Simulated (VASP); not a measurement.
# HgS under changes of volume

One of the cells (22.170 Å³/atom); the others are scaled copies at fixed shape and fractional positions:

```xyz
2
Lattice="0.0000 2.8092 2.8092 2.8092 0.0000 2.8092 2.8092 2.8092 0.0000" Properties=species:S:1:pos:R:3 pbc="T T T"
Hg    0.0000    0.0000    0.0000
S     2.8092    2.8092    2.8092
```

Measurements of this composition are mostly on another form, of space group No. 152.

```yaml
Program: VASP 6.6.1
Functional: PBEsol
Potentials_or_basis: VASP PAW PBE potentials, release 64 (Hg, S)
Cutoff: 520 eV
k_mesh: 8 × 8 × 8
Occupations: fermi-dirac, width 0.05 eV
Spin: no spin polarisation
```

```tsv
volume (Å³/atom)	energy over the lowest point (meV/atom)	pressure (GPa)
20.431	0.00	-0.2
20.866	2.69	-1.9
21.301	9.52	-3.3
22.170	33.56	-5.6
22.605	?	?
23.040	68.74	-7.4
```

Problem. What does the run at 22.605 Å³/atom give?

Solution. Energy over the lowest point 49.95 meV/atom; pressure -6.6 GPa.

Worked out: A Birch-Murnaghan fit of order 3 (a polynomial in V^(-2/3)) to the other rows has its minimum at 20.39 Å³/atom, just outside them, with B0 = V·E''(V) = 83 GPa and B' = 5.2. It gives 49.94 meV/atom at 22.605 Å³/atom, against the run's 49.95, and -dE/dV = -6.5 GPa, against -6.6.

Energies are extrapolated to zero smearing.

Caveats: the PAW data sets were made with another functional, which shifts forces and pressure a little.

Timing: 5 timed runs behind this (PBEsol equation of state; inputs of 2 atoms) took 9.2 to 9.8 s of wall time each (median 9.4 s), on one MPI rank of Intel Xeon 6975P-C (Granite Rapids). Launch command: `mpirun -np 1 vasp_std > vasp.out`. The hosts were shared, so the times are rough.
